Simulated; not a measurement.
**As₂O₃: do the settings matter for the field gradients?**

This input was run with an electronic-structure code:

```yaml
crystal:
  lattice:
    - [8.827237, 0.0, 0.0]
    - [0.0, 4.612469, 0.0]
    - [-2.392515, 0.0, 8.596732]
  atoms:
    - { symbol: As, position: [0.379561, 0.795242, 0.915117] }
    - { symbol: As, position: [0.620439, 0.295242, 0.084883] }
    - { symbol: As, position: [0.106589, 0.941805, 0.105705] }
    - { symbol: As, position: [0.893411, 0.441805, 0.894295] }
    - { symbol: As, position: [0.403624, 0.409355, 0.384753] }
    - { symbol: As, position: [0.596376, 0.909355, 0.615247] }
    - { symbol: As, position: [0.131103, 0.370497, 0.564958] }
    - { symbol: As, position: [0.868897, 0.870497, 0.435042] }
    - { symbol: O, position: [0.566415, 0.674431, 0.046432] }
    - { symbol: O, position: [0.433585, 0.174431, 0.953568] }
    - { symbol: O, position: [0.260092, 0.737333, 0.050123] }
    - { symbol: O, position: [0.739908, 0.237333, 0.949877] }
    - { symbol: O, position: [0.965643, 0.644031, 0.077492] }
    - { symbol: O, position: [0.034357, 0.144031, 0.922508] }
    - { symbol: O, position: [0.51869, 0.740227, 0.422422] }
    - { symbol: O, position: [0.48131, 0.240227, 0.577578] }
    - { symbol: O, position: [0.227514, 0.548016, 0.429936] }
    - { symbol: O, position: [0.772486, 0.048016, 0.570064] }
    - { symbol: O, position: [0.981157, 0.186463, 0.409638] }
    - { symbol: O, position: [0.018843, 0.686463, 0.590362] }
kpoints:
  mp_grid: { grid: [3, 5, 3] }
scf:
  occupations: { method: fermi_dirac, width: 0.02 }
  initial_density: { chi_scale: 0.0 }
hamiltonian:
  xc: pbe
  pseudopotentials: { kind: paw }
output:
  forces: true
  stress: true
  populations: true
  efg:
    quadrupole_moments_barn: { As: 0.311, O: -0.02558 }
    contact_densities: true
```

It converged. Of its output the block on the nuclei alone is shown, without the SCF iterations, energies, forces and stress (one atom of each set):

```
--- PAW observables at the nuclei: V_zz in 10²¹ V/m², potentials from the cell's mean, atoms counted from 1 ---
  atom   1  As V_zz =   -23.807707   η = 0.1941   by run symmetry: allowed   C_q = -179.0327 MHz
            electrostatic potential = -4509.310961 V   contact ρ = 235526.666168 e/Å³
  atom   3  As V_zz =   -23.424340   η = 0.0815   by run symmetry: allowed   C_q = -176.1498 MHz
            electrostatic potential = -4509.456980 V   contact ρ = 235528.872840 e/Å³
  atom   5  As V_zz =   -24.561438   η = 0.1415   by run symmetry: allowed   C_q = -184.7007 MHz
            electrostatic potential = -4509.225741 V   contact ρ = 235526.461039 e/Å³
  atom   7  As V_zz =   -23.263321   η = 0.0682   by run symmetry: allowed   C_q = -174.9389 MHz
            electrostatic potential = -4509.320268 V   contact ρ = 235528.186493 e/Å³
  atom   9  O  V_zz =   +11.889682   η = 0.6876   by run symmetry: allowed   C_q = -7.3540 MHz
            electrostatic potential = -619.373514 V   contact ρ = 2158.980920 e/Å³
  atom  11  O  V_zz =   +13.006914   η = 0.5561   by run symmetry: allowed   C_q = -8.0451 MHz
            electrostatic potential = -619.496761 V   contact ρ = 2158.699511 e/Å³
  atom  13  O  V_zz =   +11.847547   η = 0.6170   by run symmetry: allowed   C_q = -7.3280 MHz
            electrostatic potential = -619.541944 V   contact ρ = 2159.300412 e/Å³
  atom  15  O  V_zz =   +11.591578   η = 0.5112   by run symmetry: allowed   C_q = -7.1696 MHz
            electrostatic potential = -619.234830 V   contact ρ = 2159.165242 e/Å³
  atom  17  O  V_zz =   +11.802983   η = 0.7031   by run symmetry: allowed   C_q = -7.3004 MHz
            electrostatic potential = -619.310119 V   contact ρ = 2159.157940 e/Å³
  atom  19  O  V_zz =   +11.814696   η = 0.5783   by run symmetry: allowed   C_q = -7.3076 MHz
            electrostatic potential = -619.360414 V   contact ρ = 2159.228529 e/Å³
```

(1) Can these gradients be trusted, and how do they compare with a run on standard settings?

Answers

(1) They agree with the standard run. Against the standard input the change is `scf.initial_density.chi_scale`: not typed → 0.0. A site carries the number of its first atom; V_zz in 10²¹ V/m².

```json
{"site": "As1", "V_zz standard": "-23.8", "η standard": "0.19", "V_zz here": "-23.8", "η here": "0.19"}
{"site": "As3", "V_zz standard": "-23.4", "η standard": "0.08", "V_zz here": "-23.4", "η here": "0.08"}
{"site": "As5", "V_zz standard": "-24.6", "η standard": "0.14", "V_zz here": "-24.6", "η here": "0.14"}
{"site": "As7", "V_zz standard": "-23.3", "η standard": "0.07", "V_zz here": "-23.3", "η here": "0.07"}
{"site": "O9", "V_zz standard": "11.89", "η standard": "0.69", "V_zz here": "11.89", "η here": "0.69"}
{"site": "O11", "V_zz standard": "13.01", "η standard": "0.56", "V_zz here": "13.01", "η here": "0.56"}
{"site": "O13", "V_zz standard": "11.85", "η standard": "0.62", "V_zz here": "11.85", "η here": "0.62"}
{"site": "O15", "V_zz standard": "11.59", "η standard": "0.51", "V_zz here": "11.59", "η here": "0.51"}
{"site": "O17", "V_zz standard": "11.80", "η standard": "0.70", "V_zz here": "11.80", "η here": "0.70"}
{"site": "O19", "V_zz standard": "11.81", "η standard": "0.58", "V_zz here": "11.81", "η here": "0.58"}
```

All printed values agree. Mixing, solver and start steer the path to self-consistency, not the state that is reached here. SCF iterations: 9 and 13.

On the reference run: The largest force is 0.3 eV/Å, so the atoms aren't at the calculated equilibrium and relaxing them would move these values.

Time and hardware: of two timed runs behind this (inputs of 20 atoms), the shorter needed 92 s of wall time and the longer 1.8 min, on one thread of Intel Xeon Platinum 8488C (Sapphire Rapids). Launch command: `dft run input.yaml --threads 1 --pin off --max-ram 3072MiB --backend cpu --events-out ev --progress --plain --runs-dir out`. The hosts were shared with other jobs. The program was a development build.
